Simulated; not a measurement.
Input and command of a calculation (plane waves; scalar-relativistic PAW potentials unless the input names others):

```yaml
crystal:
  lattice:
    - [3.3465705921, 0.0, 0.0]
    - [-1.673285296, 2.8982151483, 0.0]
    - [0.0, 0.0, 11.6641540037]
  atoms:
    - { symbol: Hf, position: [0.6666666667, 0.3333333333, 0.8986166599] }
    - { symbol: Hf, position: [0.3333333333, 0.6666666667, 0.3986166599] }
    - { symbol: Hf, position: [0.6666666667, 0.3333333333, 0.6013833401] }
    - { symbol: Hf, position: [0.3333333333, 0.6666666667, 0.1013833401] }
    - { symbol: S, position: [0.0, 0.0, 0.75] }
    - { symbol: S, position: [0.0, 0.0, 0.25] }
basis:
  ecutwfc: 420
kpoints:
  mp_grid: { grid: [12, 12, 4] }
hamiltonian:
  xc: pbesol
scf:
  occupations: { method: fermi_dirac, width: 0.3 }
  n_extra_bands: 0
  max_iter: 80
output:
  forces: true
  eigenvalues: true
  stress: true
```

```bash
dft run input.yaml --threads 1 --pin off --max-ram 2560MiB --backend cpu --events-out ev --progress --plain --runs-dir out
```

What is wrong with this input?

The program refuses it, because of too few bands (scf.n_extra_bands: not typed → 0). Also changed, but not at fault: scf.occupations: {"method": "gaussian", "width": 0.1} → {"method": "fermi_dirac", "width": 0.3}. With the sound run's settings it is accepted.

Abridged log:
```
Error: inconsistent input (scf.n_extra_bands, scf.occupations.method): n_bands = 58 leaves no empty band above the 58 bands per channel that the deck's 116 electrons occupy, and the occupations search for the Fermi level (a smearing at a finite width, or tetrahedra): a level found among occupied bands alone can fill a metal as an insulator; raise scf.n_extra_bands until at least 59 bands are solved (omitted, it auto-derives to 74) (see scf.n_extra_bands in the input reference)
```

Cost: 1 run of about 0.0053 core-minutes, on Intel Xeon Platinum 8175M (Skylake/Cascade Lake) (shared hosts).